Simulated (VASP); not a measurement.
BaH2, 12 atoms in the cell. The structure is orthorhombic, space group Pnma (No. 62). Conventional cell: a = 6.882 Å, b = 4.223 Å, c = 7.962 Å, α = 90.00°, β = 90.00°, γ = 90.00°. Around H (site symmetry m) lie 5 Ba at 2.72 to 3.04 Å and 2 H at 3.09 Å. Around H (site symmetry m) lie 4 Ba at 2.53 to 2.71 Å. Ba (site symmetry m) has 5 H at 2.53 to 2.72 Å as nearest neighbours. 

```yaml
Program: VASP 6.6.1
Task: single point
Functional: PBE
Potentials_or_basis: VASP PAW PBE potentials, release 64 (H, Ba_sv)
Cutoff: 520 eV
k_mesh: 4 × 6 × 4
Occupations: fermi-dirac, width 0.1 eV
Spin: no spin polarisation
Dipole_correction: no
Further_INCAR_settings: ALGO = Fast; EDIFF = 1e-07; NBANDS = 36
```

Potentials or basis: VASP PAW PBE potentials, release 64 (H, Ba_sv).

Launch:

```bash
$ cat potpaw_PBE.64/H/POTCAR potpaw_PBE.64/Ba_sv/POTCAR > POTCAR
$ mpirun -np 1 vasp_std > vasp.out
```

Hardware: 1 thread of Intel(R) Xeon(R) Platinum 8259CL CPU @ 2.50GHz (Skylake/Cascade Lake) (shared host).

Task: How long does it take, and how much memory?

Result: It took 10 min on 1 thread of Intel(R) Xeon(R) Platinum 8259CL CPU @ 2.50GHz (Skylake/Cascade Lake), on a shared host, peak memory 0.45 GiB. Counts: scf iterations 19, k points 36.
